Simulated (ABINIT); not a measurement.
# LiO (Pm-3m) in ABINIT: a series of runs, part 2 of 2

ABINIT 10.8.3 (patched build). Earlier steps stand in the parts before.

### 4 Band structure, BLYP

run.abi

```
# Datasets: ground state, then fixed potential
ndtset 2

# Pseudopotentials
pp_dirpath "./"
pseudos "O.GGA_PBE-JTH.xml, Li.GGA_PBE-JTH.xml"

# Structure
acell 3*1.0 Angstrom
rprim
     2.5381210000     0.0000000000     0.0000000000
     0.0000000000     2.5381210000     0.0000000000
     0.0000000000     0.0000000000     2.5381210000
ntypat 2
znucl 8 3
natom 2
typat 1 2
xred
     0.0000000000     0.0000000000     0.0000000000
     0.5000000000     0.5000000000     0.5000000000

# Plane-wave basis
ecut 761.918815 eV
pawecutdg 50.0
pawxcdev 0

# Exchange and correlation
ixc -106131

# Bands and occupations
occopt 3
tsmear 0.00183747

# SCF cycle
nstep 100

# Output
iomode 3
prtwf 0
prteig 0
prtebands 0
prtden1 1

# Dataset 1
kptopt1 1
ngkpt1 10 10 10
nshiftk1 1
shiftk1 0.0 0.0 0.0
nband1 9
tolvrs1 1.0e-9

# Dataset 2: bands along G-X-M-G-R-X
iscf2 -2
getden2 1
nband2 15
nbdbuf2 4
tolwfr2 1.0e-11
kptopt2 -5
ndivsm2 8
prteig2 1
kptbounds2
     0.0000000000     0.0000000000     0.0000000000
     0.0000000000     0.5000000000     0.0000000000
     0.5000000000     0.5000000000     0.0000000000
     0.0000000000     0.0000000000     0.0000000000
     0.5000000000     0.5000000000     0.5000000000
     0.0000000000     0.5000000000     0.0000000000
```

Potentials or basis: JTH PAW PBE v2.0.

Started as:

```console
> abinit run.abi > log 2>&1
```

run.abo:

```text
.Version 10.8.3 of ABINIT
 DATASET    1 : space group Pm -3 m (#221); Bravais cP (primitive cubic)
================================================================================
 Values of the parameters that define the memory need for DATASET  1.
     intxc =       0    ionmov =       0      iscf =      17    lmnmax =       9
     lnmax =       5     mgfft =      24  mpssoang =       2    mqgrid =    3001
     natom =       2  nloc_mem =       2    nspden =       1   nspinor =       1
    nsppol =       1      nsym =      48    n1xccc =       1    ntypat =       2
    occopt =       3   xclevel =       2
       mpw =         792          nfft =       13824          nkpt =          56
 PAW method is used; the additional fine FFT grid is defined by:
   mgfftf=        32    nfftf =     32768
================================================================================
================================================================================

 DATASET    2 : space group Pm -3 m (#221); Bravais cP (primitive cubic)
================================================================================
 Values of the parameters that define the memory need for DATASET  2.
     intxc =       0    ionmov =       0      iscf =      -2    lmnmax =       9
     lnmax =       5     mgfft =      24  mpssoang =       2    mqgrid =    3001
     natom =       2  nloc_mem =       2    nspden =       1   nspinor =       1
    nsppol =       1      nsym =      48    n1xccc =       1    ntypat =       2
    occopt =       3   xclevel =       2
       mpw =         799          nfft =       13824          nkpt =          53
 PAW method is used; the additional fine FFT grid is defined by:
   mgfftf=        32    nfftf =     32768
================================================================================
================================================================================

--------------------------------------------------------------------------------
------------- Echo of variables that govern the present computation ------------
--------------------------------------------------------------------------------
 -outvars: echo values of preprocessed input variables --------
            acell      1.8897261259E+00  1.8897261259E+00  1.8897261259E+00 Bohr
              amu      1.59994000E+01  6.94100000E+00
             ecut      2.80000000E+01 Hartree
           getden1          0
[... 654 lines left out ...]
 kpt#   2, nband= 15, wtk=  1.00000, kpt=  0.0000  0.0625  0.0000 (reduced coord)
  -1.56787   -0.59621    0.03186    0.03956    0.03956    0.37655    0.67564    0.69342
   0.80124    0.80124    0.82713    1.38117    1.38117    1.40641    1.44652
 kpt#   3, nband= 15, wtk=  1.00000, kpt=  0.0000  0.1250  0.0000 (reduced coord)
  -1.56767   -0.59326    0.01312    0.04172    0.04172    0.38470    0.64982    0.70326
   0.79608    0.79608    0.88191    1.34155    1.34155    1.35054    1.41567
 kpt#   4, nband= 15, wtk=  1.00000, kpt=  0.0000  0.1875  0.0000 (reduced coord)
  -1.56738   -0.58869   -0.01272    0.04502    0.04502    0.39372    0.62705    0.71961
   0.78787    0.78787    0.95271    1.26101    1.30635    1.30635    1.43139
 kpt#   5, nband= 15, wtk=  1.00000, kpt=  0.0000  0.2500  0.0000 (reduced coord)
  -1.56703   -0.58305   -0.04071    0.04897    0.04897    0.40037    0.61071    0.74238
   0.77748    0.77748    1.03503    1.17829    1.28091    1.28091    1.45259
 kpt#   6, nband= 15, wtk=  1.00000, kpt=  0.0000  0.3125  0.0000 (reduced coord)
  -1.56667   -0.57710   -0.06676    0.05305    0.05305    0.40356    0.60080    0.76643
[... 128 lines left out ...]
  -1.56520   -0.54798   -0.09357    0.00929    0.02753    0.47539    0.55492    0.57707
   0.80500    0.89678    1.00367    1.19602    1.22692    1.38167    1.48843
 kpt#  50, nband= 15, wtk=  1.00000, kpt=  0.1364  0.5000  0.1364 (reduced coord)
  -1.56557   -0.55574   -0.09920    0.02674    0.04030    0.45184    0.57171    0.62540
   0.78121    0.88453    1.07076    1.13124    1.26950    1.32708    1.45992
 kpt#  51, nband= 15, wtk=  1.00000, kpt=  0.0909  0.5000  0.0909 (reduced coord)
  -1.56586   -0.56172   -0.10308    0.04318    0.05068    0.42772    0.58364    0.67672
   0.76290    0.87478    1.04580    1.14691    1.28720    1.33917    1.45519
 kpt#  52, nband= 15, wtk=  1.00000, kpt=  0.0455  0.5000  0.0455 (reduced coord)
  -1.56604   -0.56548   -0.10531    0.05533    0.05748    0.40977    0.59077    0.72431
   0.75133    0.86847    0.97766    1.21906    1.26293    1.37269    1.47097
 kpt#  53, nband= 15, wtk=  1.00000, kpt=  0.0000  0.5000  0.0000 (reduced coord)
  -1.56610   -0.56676   -0.10604    0.05985    0.05985    0.40311    0.59314    0.74737
   0.74737    0.86628    0.94772    1.25479    1.25479    1.37702    1.45131

== END DATASET(S) ==============================================================
================================================================================

 -outvars: echo values of variables after computation  --------
            acell      1.8897261259E+00  1.8897261259E+00  1.8897261259E+00 Bohr
           etotal1    -2.3694488987E+01
            fcart1    -0.0000000000E+00 -0.0000000000E+00 -0.0000000000E+00
                      -0.0000000000E+00 -0.0000000000E+00 -0.0000000000E+00
            rprim      2.5381210000E+00  0.0000000000E+00  0.0000000000E+00
                       0.0000000000E+00  2.5381210000E+00  0.0000000000E+00
                       0.0000000000E+00  0.0000000000E+00  2.5381210000E+00
           strten1     8.6686010980E-05  8.6686010980E-05  8.6686010980E-05
                       0.0000000000E+00  0.0000000000E+00  0.0000000000E+00
           xangst      0.0000000000E+00  0.0000000000E+00  0.0000000000E+00
                       1.2690605000E+00  1.2690605000E+00  1.2690605000E+00
             xred      0.0000000000E+00  0.0000000000E+00  0.0000000000E+00
                       5.0000000000E-01  5.0000000000E-01  5.0000000000E-01
 Calculation completed.
```

What came out:

| Item | Value |
| --- | --- |
| Free energy | -644.7599 eV |
| Pressure | -2.6 GPa |
| Band gap on the k mesh | none (metal or under the smearing width) |
| Valence electrons inside the program's atomic spheres | O 4.43; Li 2.08 |

Levels at the corners of the path, in eV from the Fermi level:
```
point  band 1  band 2  band 3  band 4  band 5  band 6  band 7  band 8  band 9  band 10
    Γ  -43.91  -17.50   -0.19   -0.19   -0.19    8.91   17.53   17.53   20.60    20.60
    X  -43.86  -16.67   -4.13    0.38    0.38    9.72   14.89   19.09   19.09    22.33
    M  -43.82  -15.67   -3.61   -3.61    0.77   12.22   14.11   14.11   19.68    22.96
    Γ  -43.91  -17.50   -0.19   -0.19   -0.19    8.91   17.53   17.53   20.60    20.60
    R  -43.78  -14.87   -2.28   -2.28   -2.28    9.95    9.95    9.95   24.83    25.14
    X  -43.86  -16.67   -4.13    0.38    0.38    9.72   14.89   19.09   19.09    22.33
```

Caveat: the PAW data sets were made with another functional, which shifts forces and pressure a little; an odd number of electrons without spin polarisation forces a metal; a magnetic or distorted state may lie lower.

### 5 Band structure, AM05

Changes to run.abi since step 4:

```diff
@@ -27,3 +27,3 @@
 # Exchange and correlation
-ixc -106131
+ixc -120135
```

Started as:

```console
> abinit run.abi > log 2>&1
```

It converged, with:

```yaml
Free_energy: -639.2901 eV
Pressure: -7.1 GPa
Band_gap_on_the_k_mesh: none (metal or under the smearing width)
Valence_electrons_inside_the_program's_atomic_spheres: O 4.40; Li 2.08
```

Levels at the corners of the path, in eV from the Fermi level:
```
point  band 3  band 4  band 5  band 6  band 7  band 8
    Γ   -0.19   -0.19   -0.19    8.66   17.02   17.02
    X   -4.23    0.39    0.39    9.45   14.66   19.12
    M   -3.70   -3.70    0.79   11.88   13.87   13.87
    Γ   -0.19   -0.19   -0.19    8.66   17.02   17.02
    R   -2.32   -2.32   -2.32    9.61    9.61    9.61
    X   -4.23    0.39    0.39    9.45   14.66   19.12
```

Caveat: the PAW data sets were made with another functional, which shifts forces and pressure a little; an odd number of electrons without spin polarisation forces a metal; a magnetic or distorted state may lie lower.

### 6 Summary

```csv
level,gap on the mesh (eV),pressure (GPa)
LDA,none,-13.1
PBEsol,none,-8.4
BLYP,none,-2.6
AM05,none,-7.1
```

Alike in all rows: task band structure; potentials or basis JTH PAW PBE v2.0; no spin polarisation; cell as given; k mesh 10 × 10 × 10; cutoff (eV) 762; smearing fermi-dirac 0.05 eV.

Every run on the cell as given and a fine mesh finds a metal. The pressure there spans -13.1 GPa (LDA) to -2.6 GPa (BLYP); a positive pressure means that this level wants a larger cell, a negative one a smaller.

Caveats: the PAW data sets were made with another functional, which shifts forces and pressure a little; an odd number of electrons without spin polarisation forces a metal; a magnetic or distorted state may lie lower.

Absolute energies hang on the potentials; compare differences alone.
